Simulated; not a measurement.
This TaMoW structure is the end of a relaxation. It was relaxed at this level from a Materials Project cell.

The calculation used DFT PBE, scalar-relativistic, plane waves, PAW. Cutoff 420 eV, Γ-centred mesh, Gaussian smearing, no spin polarisation.

```xyz
3
Lattice="0.0000 2.2938 6.7700 1.6047 0.0000 6.7700 1.6047 2.2938 0.0000" Properties=species:S:1:pos:R:3 pbc="T T T"
Ta    1.6047    2.2938    4.5189
Mo    1.6047    2.2938    0.0317
W     1.6047    2.2938    8.9894
```

Formation energies are uncorrected and refer to the elements' standard structures at the same level.

(1) What space group does it have?

(2) How far does it lie from the elements in energy?

(3) Is it a metal?

Answers

(1) Fmm2 (No. 42). Conventional cell: a = 3.209 Å, b = 4.588 Å, c = 13.540 Å. Ta is surrounded by 2 Mo at 2.79 Å, 4 Ta at 2.80 Å, 2 W at 2.80 Å, 2 Ta at 3.21 Å, 2 Mo at 3.24 Å and 2 W at 3.25 Å; Mo is surrounded by 2 W at 2.71 Å, 2 Ta at 2.79 Å, 4 Mo at 2.80 Å, 2 W at 3.17 Å, 2 Mo at 3.21 Å and 2 Ta at 3.24 Å; W has 2 Mo at 2.71 Å, 4 W at 2.80 Å, 2 Ta at 2.80 Å, 2 Mo at 3.17 Å, 2 W at 3.21 Å and 2 Ta at 3.25 Å.

(2) −0.08 eV/atom. It lies below the elements, which doesn't yet make it stable against other compounds or structures.

(3) Yes, bands cross the Fermi level on the 18×18×18 mesh.

The last run used an 18×18×18 mesh for its 3-atom cell and Gaussian smearing of 0.10 eV. Spin–orbit coupling, which can matter for Ta and W, is left out. Symmetry constrained the relaxation, so the result can be a saddle point.

Wall time of the runs with 3 atoms in the input, where recorded: PBE single point (2 runs), 1.1 to 4.8 s each; PBE cell relaxation, 2.5 min. They ran on 4 threads of Arm Neoverse V2. Launch command: `dft run input.yaml --threads 4 --pin off --max-ram 8192MiB --backend cpu --events-out ev --progress --plain --runs-dir out`. The times give a sense of scale, and aren't a controlled comparison. The hosts were shared with other jobs. The program was a development build.
